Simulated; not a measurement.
Method: r²SCAN, scalar-relativistic; no spin polarisation; PAW, 500 eV, Γ-centred 6×6×10 mesh, 0.05 eV Gaussian smearing. The datasets are the program's generated set soft_2.

A compound XRu3B2 has these computed properties.

| Item | Value |
| --- | --- |
| Space group | P6/mmm (No. 191) |
| Conventional cell | a = 5.440 Å, b = 5.440 Å, c = 3.008 Å, α = 90.00°, β = 90.00°, γ = 120.00° |
| Volume | 12.85 Å³/atom |
| Band gap | zero (metallic) |
| Density of states at the Fermi level | 0.54 states/(eV·atom) |
| Bader charges | X 1.65; B -0.29; Ru -0.36 e |
| f electrons (orthogonalised atomic orbitals) | X 13.99 |
| Formation energy from the elements (0 K, uncorrected) | -0.51 eV/atom |
| Bulk modulus (Birch–Murnaghan) | 242 GPa |
| Pressure derivative B0′ | 4.3 |

Sites: X on 1a, B on 2c, Ru on 3g.

**Question.** Which element is X?
A. Tm
B. Hf
C. Lu
D. Ta

**Answer.** C. X is Lu, so the compound is LuRu3B2.

The chain of runs began from a cell as deposited in COD, expanded in volume.

Spin–orbit coupling, which matters for such heavy elements, is left out. The cell is a metal with an odd number of electrons, and spin polarisation wasn't tried.

Wall times with 6 atoms in the input, where recorded: r2SCAN fixed-volume relaxation (5 runs), 12 to 19 s each; r2SCAN single point, 43 s. They ran on 4 threads of Intel Xeon Platinum 8259CL (Skylake/Cascade Lake). This isn't a like-for-like benchmark. The hosts were shared, and the program was a development build.
